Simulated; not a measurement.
**MnPd: magnetic states**

An exercise on one series of results from a longer session: the logs are not shown, and one member is left open.

Computed with an electronic-structure code (DFT PBE, scalar-relativistic, plane waves, PAW, unless a step's input says otherwise).

1 further run of the same task is left out (set aside as unsound or not needed).

## The structure to begin with

Symmetry: Pm-3m, No. 221, cubic system. Conventional cell: a = 3.110 Å, b = 3.110 Å, c = 3.110 Å, α = 90.00°, β = 90.00°, γ = 90.00°. Mn (site symmetry m-3m) is surrounded by 8 Pd at 2.69 Å. Around Pd (site symmetry m-3m) lie 8 Mn at 2.69 Å.

Coordinates:

```cif
data_structure
_symmetry_space_group_name_H-M 'Pm-3m'
_symmetry_Int_Tables_number 221
_cell_length_a 3.1101
_cell_length_b 3.1101
_cell_length_c 3.1101
_cell_angle_alpha 90.000
_cell_angle_beta 90.000
_cell_angle_gamma 90.000
_cell_volume 30.08
loop_
_atom_site_label
_atom_site_type_symbol
_atom_site_symmetry_multiplicity
_atom_site_Wyckoff_symbol
_atom_site_fract_x
_atom_site_fract_y
_atom_site_fract_z
_atom_site_occupancy
Mn1 Mn 1 a 0.00000 0.00000 0.00000 1
Pd1 Pd 1 b 0.50000 0.50000 0.50000 1
```

The structure comes from the Materials Project (structure only); it is used as listed.

## The base input

input.yaml reads:

```yaml
crystal:
  lattice:
    - [3.11012508, 0.0, 0.0]
    - [0.0, 3.11012508, 0.0]
    - [0.0, 0.0, 3.11012508]
  atoms:
    - { symbol: Mn, position: [0.0, 0.0, 0.0], spin: 4.33 }
    - { symbol: Pd, position: [0.5, 0.5, 0.5], spin: 0.37 }
basis:
  ecutwfc: 420
kpoints:
  mp_grid: { grid: [14, 14, 14] }
hamiltonian:
  xc: pbe
scf:
  occupations: { method: gaussian, width: 0.1 }
output:
  forces: true
  stress: true
  eigenvalues: true
  populations: true
  write_density: true
  write_potential: true
  elf: true
  volumetric_format: npy
magnetization:
  spin_polarized: true
```

Its results, from an earlier run: -5436.0085 eV/atom at zero smearing, pressure 1.77 GPa, largest force 0.000 eV/Å, no gap on the mesh, site moments Mn +3.96, Pd +0.38 μB, in 12 SCF cycles and 5.1 s.

The first run:

input.yaml reads:

```yaml
crystal:
  lattice:
    - [3.11012508, 0.0, 0.0]
    - [0.0, 3.11012508, 0.0]
    - [0.0, 0.0, 3.11012508]
  atoms:
    - { symbol: Mn, position: [0.0, 0.0, 0.0] }
    - { symbol: Pd, position: [0.5, 0.5, 0.5] }
basis:
  ecutwfc: 420
kpoints:
  mp_grid: { grid: [14, 14, 14] }
hamiltonian:
  xc: pbe
scf:
  occupations: { method: gaussian, width: 0.1 }
  lower_state_search: "off"
output:
  forces: true
  stress: true
  eigenvalues: true
  write_density: true
  write_potential: true
  elf: true
  volumetric_format: npy
```

On the command line:

```console
> dft run input.yaml --threads 1 --pin off --max-ram 2560MiB --backend cpu --events-out ev --progress --plain --runs-dir out
```

Among the steps run: Magnetic start: no spin polarisation; Magnetic start: ferromagnetic; Magnetic start: large parallel starting moments; Start: ferrimagnetic in the cell, signs +-; Start: antiferromagnetic, doubled cell, propagation vector (0, 0, 1/2); Magnetic start: antiferromagnetic, doubled cell, propagation vector (0, 1/2, 1/2); Start: antiferromagnetic, doubled cell, propagation vector (1/2, 1/2, 1/2); Magnetic start: small parallel starting moments.

One table of the session follows, with a row left open; its other results are not shown here.

It belongs to the step «The magnetic starts in order of energy». 

| start | energy above the lowest (meV/atom) | pressure (GPa) |
| --- | --- | --- |
| antiferromagnetic, doubled cell, propagation vector (1/2, 1/2, 1/2) | 0.00 | -0.3 |
| antiferromagnetic, doubled cell, propagation vector (0, 1/2, 1/2) | 10.8 | 0.3 |
| antiferromagnetic, doubled cell, propagation vector (0, 0, 1/2) | ? | ? |
| ferromagnetic | 30.4 | 1.8 |
| large parallel starting moments | 30.4 | 1.8 |
| ferrimagnetic in the cell, signs +- | 30.4 | 1.8 |
| small parallel starting moments | 30.4 | 1.8 |
| no spin | 858 | -18.1 |

Estimate the missing values for antiferromagnetic, doubled cell, propagation vector (0, 0, 1/2).

**Answer.** energy above the lowest (meV/atom): 17.7; pressure (GPa): 0.4. In the column «energy above the lowest (meV/atom)» it lies between antiferromagnetic, doubled cell, propagation vector (0, 1/2, 1/2) (10.8) and ferromagnetic (30.4).

To keep in mind: Only these starts were tried, so a lower state is not ruled out.

Cost: 9 of the runs behind this (PBE single point; inputs of 2 to 4 atoms) took 1.6 to 46 s of wall time each (median 5.1 s), on one thread of AMD EPYC 9B45 (Zen 5). The hosts were shared, so the times are rough. The program was a development build.
